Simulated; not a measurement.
**La₂CN₃Cl, one structure, two calculations**

Cell: a computed structure from the Materials Project (it need not be an observed phase), ions relaxed with PBE at fixed cell.

```cif
data_La2CN3Cl
_symmetry_space_group_name_H-M 'Cmmm'
_symmetry_Int_Tables_number 65
_cell_length_a 9.6661
_cell_length_b 13.4743
_cell_length_c 3.9593
_cell_angle_alpha 90.000
_cell_angle_beta 90.000
_cell_angle_gamma 90.000
loop_
_atom_site_label
_atom_site_type_symbol
_atom_site_symmetry_multiplicity
_atom_site_Wyckoff_symbol
_atom_site_fract_x
_atom_site_fract_y
_atom_site_fract_z
La1 La 4 h 0.7873 0.0000 0.5000
La2 La 4 i 0.5000 0.8621 0.0000
C C 4 f 0.2500 0.2500 0.5000
N7 N 4 g 0.3446 0.0000 0.0000
N9 N 8 q 0.3275 0.1772 0.5000
Cl Cl 4 i 0.5000 0.3782 0.0000
```

One atom of each set is listed; the run and its k-mesh use a cell of 14 atoms with edges of 8.29, 8.29, 3.96 Å.

First run. Method: Kohn–Sham DFT, PBE, plane waves and PAW, scalar-relativistic, 420 eV cutoff, Γ-centred 4×4×7 k-points, Fermi–Dirac smearing 0.02 eV.

```csv
site,V_zz (10²¹ V/m²),η
La1,-15.75,0.31
La2,-9.07,0.59
C,-3.48,0.06
N7,0.82,0.11
N9,1.47,0.32
Cl,1.35,0.00
```

Second run. The same atoms and settings, except that the cutoff is 300 eV.

Q: Given the first result, estimate the second.

A: 

| site | V_zz | η | change of V_zz |
| --- | --- | --- | --- |
| La1 | -15.58 | 0.32 | +0.17 |
| La2 | -9.04 | 0.57 | +0.03 |
| C | -2.96 | 0.06 | +0.52 |
| N7 | 0.78 | 0.12 | -0.04 |
| N9 | 1.56 | 0.29 | +0.09 |
| Cl | 1.35 | 0.00 | 0.00 |

The largest change of V_zz is on C, from -3.48 to -2.96. In per cent, |V_zz| changes by -1 to 0 on La, -15 on C, -4 to +6 on N, 0 on Cl (all sites that start above 0.5).

Without spin–orbit coupling (the program notes it for La) the gradients can shift by some per cent, and by up to a factor of two, as the program warns.

Of two timed runs behind this (inputs of 14 atoms), the shorter needed 38 s of wall time and the longer 1.7 min, on one thread of Arm Neoverse V1. Launch command: `dft run input.yaml --threads 1 --pin off --max-ram 2560MiB --backend cpu --events-out ev --progress --plain --runs-dir out`. The hosts were shared, and the program was a development build.
